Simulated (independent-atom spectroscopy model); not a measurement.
# Ion backscattering of Tl₂Sn₂S₅

Material: Tl₂Sn₂S₅, density 5.561 g/cm³ (from a DFT-relaxed cell). Simulated ion backscattering from a thin film (Rutherford cross sections with L'Ecuyer screening, mean atomic weights, no energy loss or resonances); ideal resolution, and atoms about as light as the ion give no peak.

Conditions: 2.3 MeV ⁴He ions, scattering angle 170°.

```
energy (keV)  assignment  relative intensity  kinematic factor  cross section (b/sr)
        1398           S                 9.6            0.6076                 0.246
        2012          Sn                38.3            0.8747                  2.46
        2128          Tl               100.0            0.9252                  6.42
```
